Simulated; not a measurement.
# BaPbO3: the band gap up the ladder of functionals

The task here is to estimate one member of a computed series from the others.

Program: an electronic-structure code. PAW datasets, plane waves. The values are computed, spin-unpolarised, and not measurements.

## The structure to begin with

The cell was relaxed beforehand with r2SCAN.

Space group Imma (No. 74), orthorhombic; conventional cell a = 6.046 Å, b = 8.536 Å, c = 6.118 Å, 15.79 Å³ an atom. Near Ba stand 7 O at 2.69–3.05 Å; near Pb stand 6 O at 2.17 Å; near O stand 2 Pb at 2.17 Å and 2 Ba at 2.81 Å; near O stand 2 Pb at 2.17 Å and 3 Ba at 2.69–3.05 Å.

Structure file:

```
CELL_PARAMETERS angstrom
-3.02305 4.26789 3.05893
3.02305 -4.26789 3.05893
3.02305 4.26789 -3.05893
ATOMIC_POSITIONS crystal
Ba 0.74530 0.99530 0.75000
Ba 0.25470 0.00470 0.25000
Pb 0.50000 0.50000 0.00000
Pb 0.00000 0.50000 0.50000
O 0.71394 0.50000 0.71394
O 0.18517 0.43517 0.75000
O 0.81483 0.56483 0.25000
O 0.71394 0.00000 0.21394
O 0.28606 0.50000 0.28606
O 0.28606 0.00000 0.78606
```

The first run:

The input, input.yaml:

```yaml
crystal:
  lattice:
    - [-3.0230489915, 4.2678937329, 3.0589292864]
    - [3.0230489915, -4.2678937329, 3.0589292864]
    - [3.0230489915, 4.2678937329, -3.0589292864]
  atoms:
    - { symbol: Ba, position: [0.7453046355, 0.9953046355, 0.75] }
    - { symbol: Ba, position: [0.2546953645, 0.0046953645, 0.25] }
    - { symbol: Pb, position: [0.5, 0.5, 0.0] }
    - { symbol: Pb, position: [0.0, 0.5, 0.5] }
    - { symbol: O, position: [0.7139427327, 0.5, 0.7139427327] }
    - { symbol: O, position: [0.1851746053, 0.4351746053, 0.75] }
    - { symbol: O, position: [0.8148253947, 0.5648253947, 0.25] }
    - { symbol: O, position: [0.7139427327, 0.0, 0.2139427327] }
    - { symbol: O, position: [0.2860572673, 0.5, 0.2860572673] }
    - { symbol: O, position: [0.2860572673, 0.0, 0.7860572673] }
kpoints:
  mp_grid: { grid: [6, 6, 6] }
  band_path:
    path:
      - [[0.0, 0.0, 0.0], [0.5, -0.5, 0.5], [0.3754305090633, -0.3754305090633, 0.6245694909367]]
      - [[-0.3754305090633, 0.3754305090633, 0.3754305090633], [0.0, 0.0, 0.0], [0.37842562531, 0.37842562531, -0.37842562531]]
      - [[0.62157437469, -0.37842562531, 0.37842562531], [0.5, -0.5, 0.5]]
      - [[0.0, 0.0, 0.0], [-3.505772178832e-17, 0.5, 3.505772178832e-17], [0.25, 0.25, 0.25], [0.5, -3.505772178832e-17, 3.505772178832e-17], [0.0, 0.0, 0.0], [4.70202461862e-18, -4.70202461862e-18, 0.5], [0.25, 0.25, 0.25]]
    npoints: 10
hamiltonian:
  xc: pbe
scf:
  occupations: { method: fermi_dirac, width: 0.02 }
  n_extra_bands: 6
output:
  forces: true
  stress: true
  eigenvalues: true
```

Launch:

```console
> dft run input.yaml --threads 4 --pin off --max-ram 6451MiB --backend cpu --events-out ev --progress --plain --runs-dir out
```

Steps of the session up to this table: PBE bands along the symmetry lines; Single point with r2SCAN; Single point with HSE06; PBE+SOC; Single point with PBE0.

One of the session's tables, all rows but one given; the rest of the session is left out.

| level | gap (eV) |
| --- | --- |
| PBE | 0.22 |
| r2SCAN | 0.29 |
| HSE06 | 0.50 |
| PBE+SOC | ? |
| PBE0 | 1.11 |

Q: Estimate the row for PBE+SOC from the others.

As computed: gap (eV): 0.21. In the column «gap (eV)» it is the lowest.

Meshes: PBE 6×6×6, r2SCAN 6×6×6, HSE06 4×4×4, PBE+SOC 6×6×6, PBE0 4×4×4

Against HSE06, PBE is short by 0.28 eV, at 45 % of it, and r2SCAN 58 %. PBE0 lies 0.61 eV above HSE06, which differs from it by screening the long-range exchange.

Caveats from the session: Warnings in the runs' records: stress scf threshold loose, stress exchange threshold loose.

Cost: 5 timed runs behind this (inputs of 10 atoms) took 30 s to 11 min of wall time each (median 2.8 min), on 4 threads of Intel Xeon at 2.5 GHz (Skylake/Cascade Lake). Of these: PBE band structure, 30 s; r2SCAN single point, 35 s; PBE0 single point, 7 min; HSE06 single point, 11 min. The times give a sense of scale, and aren't a controlled comparison. The hosts were shared with other jobs. The program was a development build.
